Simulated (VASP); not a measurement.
Crystal: BiClO.

```
Bi Cl O
1.0
     3.88551    0.00000    0.00000
     0.00000    3.88551    0.00000
     0.00000    0.00000    7.34890
Bi Cl O
2 2 2
Cartesian
  0.0000 1.9428 4.9308
  1.9428 0.0000 2.4181
  1.9428 0.0000 6.2671
  0.0000 1.9428 1.0818
  1.9428 1.9428 3.6745
  0.0000 0.0000 3.6745
```

| Item | Value |
| --- | --- |
| Program | VASP 6.6.1 |
| Task | relaxation of cell and atoms |
| Functional | RPBE |
| Dispersion | D3(BJ) |
| Potentials or basis | VASP PAW PBE potentials, release 64 (Bi_d, Cl, O) |
| Cutoff | 600 eV |
| k mesh | 7 × 7 × 4 |
| Occupations | fermi-dirac, width 0.05 eV |
| Spin | no spin polarisation |

At the start: pressure -8.7 GPa; volume 18.49 Å³/atom.

**Question.** Where does the relaxation end?

**Answer.** Over 13 steps the energy falls by 62.9 meV/atom and the volume is 16.30 Å³/atom (-11.9 %); space group P4/nmm (No. 129, to 0.05 Å).

The path:
```tsv
step	energy change (eV)	largest force (eV/Å)	pressure (GPa)	volume (Å³)
1	0.0000	0.3766	-8.72	110.95
2	-0.0831	2.0910	9.38	95.55
3	-0.2698	0.9898	-0.21	102.08
4	-0.3267	0.2473	-0.14	100.44
5	-0.3310	0.2490	-0.06	99.83
6	-0.3503	0.2328	-0.22	99.35
7	-0.3731	0.1515	-0.30	98.14
8	-0.3731	0.1451	-0.29	98.07
9	-0.3746	0.1416	0.77	97.37
10	-0.3752	0.0986	0.40	97.61
11	-0.3772	0.0443	-0.02	97.88
12	-0.3773	0.0419	-0.12	97.94
13	-0.3776	0.0034	0.01	97.79
```

Final structure:
```xyz
6
Lattice="3.7833 0.0000 0.0000 0.0000 3.7833 0.0000 0.0000 0.0000 6.8319" Properties=species:S:1:pos:R:3 pbc="T T T"
Bi    0.0000    1.8916    4.6656
Bi    1.8916    0.0000    2.1662
Cl    1.8916    0.0000    5.8711
Cl    0.0000    1.8916    0.9608
O     1.8916    1.8916    3.4159
O     0.0000    3.7833    3.4159
```

The cell as given is a measured one (18.49 Å³/atom); RPBE+D3(BJ) puts the equilibrium volume -11.9 % from it, thermal expansion not counted.

Caveat: the PAW data sets were made with another functional, which shifts forces and pressure a little; the volume moved by -12 % from the deposited cell, more than functionals usually miss.

The RPBE+D3(BJ) cell relaxation behind this (6 atoms in its input) needed 12 min (wall time) on one MPI rank of AMD EPYC 9R14 (Zen 4). The command was `mpirun -np 1 vasp_std > vasp.out`. The host was shared with other jobs.
